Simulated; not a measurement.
**How fast does F move in AlGaP2?**

All numbers below come from an electronic-structure code, DFT PBE, scalar-relativistic, plane waves, PAW. Run with 420 eV cutoff, 3×3×3 k-mesh, Gaussian smearing of 0.02 eV, no spin polarisation.

Host crystal, relaxed:

```xyz
4
Lattice="3.8961 0.0000 0.0000 0.0000 3.8961 0.0000 0.0000 0.0000 5.5020" Properties=species:S:1:pos:R:3 pbc="T T T"
Al    1.9480    1.9480    2.7510
Ga    0.0000    0.0000    0.0000
P     0.0000    1.9480    1.3819
P     1.9480    0.0000    4.1201
```

In a supercell of 16 host sites with charge -1, interstitial F hops to an equivalent place, moving 0.94 Å. Climbing-image nudged elastic band at fixed cell; the order of the saddle wasn't checked, and the small cell leaves errors of about a tenth of an eV.

```csv
image,path (Å),E − E(0) (eV)
0,0.00,0.000
1,0.25,0.076
2,0.51,0.217
3,0.76,0.263
4,1.02,0.217
5,1.27,0.076
6,1.53,0.000
```

What are the barriers forward and back, and what attempt frequency does the shape suggest?

Forward 0.26 eV, back 0.26 eV, the ends being level. For a sinusoidal profile E_b sin²(πx/l), with the F atom alone moving, ν = (1/l)√(E_b/2m) = 8.7×10¹² s⁻¹, within an order of magnitude of the customary 10¹³ s⁻¹; a true prefactor needs the vibrations at the minimum and at the saddle.

With ν = 10¹³ s⁻¹, give the forward jump rate along this one path, the wait 1/k for that jump, the diffusivity D ≈ l²k and the distance √(Dt) covered in an hour at 300, 600 and 1000 K, taking the host as solid throughout.

k = ν exp(−E_b/k_BT):
```csv
T (K),k (1/s),wait (s),D (cm²/s),√(Dt) in 1 h (nm)
300,3.8×10⁸,2.6×10⁻⁹,3.4×10⁻⁸,1.1×10⁵
600,6.1×10¹⁰,1.6×10⁻¹¹,5.5×10⁻⁶,1.4×10⁶
1000,4.7×10¹¹,2.1×10⁻¹²,4.2×10⁻⁵,3.9×10⁶
```

D = l²k holds for six equivalent jumps in three dimensions (z l²k/6) and is a scale otherwise. Long-range transport needs a connected net of such jumps, and traps slow it. D is that of an interstitial already there. An error of 0.1 eV in the barrier changes k by a factor of 48 at 300 K and 3.2 at 1000 K.

Cost: 1 run of about 14 core-minutes, on Arm Neoverse V1 (shared hosts).